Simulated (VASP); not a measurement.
# ZrO2 (Pca2_1) in VASP: a run that goes wrong, beside a sound one

A flawed run on ZrO2 and a sound one for comparison.

All numbers are computed with VASP 6.6.1; they aren't measurements. Logs are shortened: lines on timing, memory, paths and dates and some standing lists are left out, and cuts for length are marked.

### Step 1. Starting point

It takes space group Pca2_1 (No. 29, orthorhombic). Conventional cell: a = 5.260 Å, b = 5.068 Å, c = 5.077 Å, α = 90.00°, β = 90.00°, γ = 90.00°. Zr (site symmetry 1) is surrounded by 7 O at 2.05 to 2.26 Å. O (site symmetry 1) is surrounded by 4 Zr at 2.11 to 2.26 Å. O (site symmetry 1) has 3 Zr at 2.05 to 2.15 Å as nearest neighbours.

Measurements of this composition are mostly on another form, of space group No. 14.

### Step 2. A run with an altered input

Contents of INCAR:

```
SYSTEM = ZrO2
PREC = Accurate
ENCUT = 520
EDIFF = 1E-7
ISMEAR = -1
SIGMA = 0.05
LREAL = .False.
LASPH = .True.
NELM = 95
ALGO = Damped
ISIF = 2
LWAVE = .False.
LCHARG = .False.
GGA = PE
TIME = 8.0
```

Contents of KPOINTS:

```
Automatic mesh
0
Gamma
  4 4 4
  0 0 0
```

Contents of POSCAR:

```
ZrO2
1.0
    5.2600000000      0.0000000000      0.0000000000
    0.0000000000      5.0680000000      0.0000000000
    0.0000000000      0.0000000000      5.0770000000
Zr O
4 8
Direct
    0.5300000000      0.7330000000      0.2500000000
    0.4700000000      0.2670000000      0.7500000000
    0.0300000000      0.2670000000      0.2500000000
    0.9700000000      0.7330000000      0.7500000000
    0.7290000000      0.4630000000      0.5000000000
    0.2710000000      0.5370000000      0.0000000000
    0.2290000000      0.5370000000      0.5000000000
    0.7710000000      0.4630000000      0.0000000000
    0.8610000000      0.9320000000      0.3940000000
    0.1390000000      0.0680000000      0.8940000000
    0.3610000000      0.0680000000      0.3940000000
    0.6390000000      0.9320000000      0.8940000000
```

Potentials or basis: VASP PAW PBE potentials, release 64 (Zr_sv, O).

Launch:

```console
cat potpaw_PBE.64/Zr_sv/POTCAR potpaw_PBE.64/O/POTCAR > POTCAR
mpirun -np 1 vasp_std > vasp.out
```

OUTCAR:

```text
SYSTEM = ZrO2
   PREC = Accurate
   ENCUT = 520
   EDIFF = 1E-7
   ISMEAR = -1
   LREAL = .False.
   LASPH = .True.
   NELM = 95
   ISIF = 2
   GGA = PE

 ion  position               nearest neighbor table
[... 245 lines left out ...]
 -----------------------------------------------------------------------------------
      2.78780      3.71484      1.26925         4.566767     -7.465404      0.959074
      2.47220      1.35316      3.80775        -4.566767      7.465404      0.959074
      0.15780      1.35316      1.26925         4.566767      7.465404      0.959074
      5.10220      3.71484      3.80775        -4.566767     -7.465404      0.959074
      3.83454      2.34648      2.53850         2.341295      2.925493     -1.800121
      1.42546      2.72152      0.00000        -2.341295     -2.925493     -1.800121
      1.20454      2.72152      2.53850         2.341295     -2.925493     -1.800121
      4.05546      2.34648      0.00000        -2.341295      2.925493     -1.800121
      4.52886      4.72338      2.00034        -3.596878     -6.063564      0.841047
      0.73114      0.34462      4.53884         3.596878      6.063564      0.841047
      1.89886      0.34462      2.00034        -3.596878      6.063564      0.841047
      3.36114      4.72338      4.53884         3.596878     -6.063564      0.841047
 -----------------------------------------------------------------------------------
    total drift:                               -0.000000      0.000000     14.291659

  FREE ENERGIE OF THE ION-ELECTRON SYSTEM (eV)
  ---------------------------------------------------
  free  energy   TOTEN  =      1014.2498307464 eV

  energy  without entropy=     1014.2498307464  energy(sigma->0) =     1014.24983075
```

On the terminal:

```text
POSCAR found type information on POSCAR ZrO
 POSCAR found :  2 types and      12 ions
 scaLAPACK will be used
[... 25 lines left out ...]

 soft stop encountered!  aborting job ...
 deleting file STOPCAR
```

It took 5.1 min on 1 thread of Intel Xeon 6975P-C (Granite Rapids), shared host.

The run was cut off at its time limit. The input was made wrong on purpose: damping step far too long (ALGO = Damped; TIME = 8).

### Step 3. Single point, PBE

Contents of INCAR:

```
PREC = Accurate
ENCUT = 520
EDIFF = 1E-7
ISMEAR = -1
SIGMA = 0.05
LREAL = F
LASPH = T
NELM = 100
ALGO = Normal
ISIF = 2
LWAVE = F
LCHARG = F
GGA = PE
```

Contents of KPOINTS:

```
Automatic mesh
0
Gamma
  4 4 4
```

POSCAR is that of step 2.

Potentials or basis: VASP PAW PBE potentials, release 64 (Zr_sv, O).

Launch:

```console
cat potpaw_PBE.64/Zr_sv/POTCAR potpaw_PBE.64/O/POTCAR > POTCAR
mpirun -np 1 vasp_std > vasp.out
```

It took 3.2 min on 1 thread of Intel Xeon 6975P-C (Granite Rapids), shared host; peak memory 0.32 GiB.

The run converged. Its results:

```
Free energy            : -114.7368 eV
Pressure               : 6.5 GPa
Largest force          : 0.233 eV/Å
Band gap on the k mesh : 3.87 eV, indirect (least direct gap 4.00 eV)
```

Forces in eV/Å, atoms in the order of the input:
```
Zr  -0.003  0.175  0.154
Zr   0.003 -0.175  0.154
Zr  -0.003 -0.175  0.154
Zr   0.003  0.175  0.154
O    0.083 -0.005 -0.124
O   -0.083  0.005 -0.124
O    0.083  0.005 -0.124
O   -0.083 -0.005 -0.124
O    0.188  0.117 -0.030
O   -0.188 -0.117 -0.030
O    0.188 -0.117 -0.030
O   -0.188  0.117 -0.030
```

Stress tensor (GPa, compression positive):
```
7.02 0.00 0.00
0.00 5.76 0.00
0.00 0.00 6.79
```

Levels at points of the mesh, in eV from the valence-band top:
| k point | band 46 | band 47 | band 48 | band 49 | band 50 | band 51 |
| --- | --- | --- | --- | --- | --- | --- |
| (0.00, 0.00, 0.00) | -0.30 | -0.14 | 0.00 | 4.39 | 4.43 | 4.63 |
| (0.50, 0.00, 0.00) | -0.68 | -0.45 | -0.45 | 4.55 | 4.55 | 4.93 |
| (0.00, 0.50, 0.00) | -0.42 | -0.18 | -0.13 | 3.87 | 4.31 | 4.43 |
| (0.50, 0.50, 0.00) | -0.75 | -0.50 | -0.50 | 4.21 | 4.21 | 4.46 |
| (0.00, 0.00, 0.50) | -0.39 | -0.27 | -0.27 | 4.05 | 4.05 | 4.53 |
| (0.50, 0.00, 0.50) | -0.72 | -0.72 | -0.72 | 4.51 | 4.51 | 4.51 |
| (0.00, 0.50, 0.50) | -0.96 | -0.38 | -0.38 | 3.97 | 3.97 | 4.27 |
| (0.50, 0.50, 0.50) | -0.84 | -0.84 | -0.84 | 4.08 | 4.08 | 4.08 |
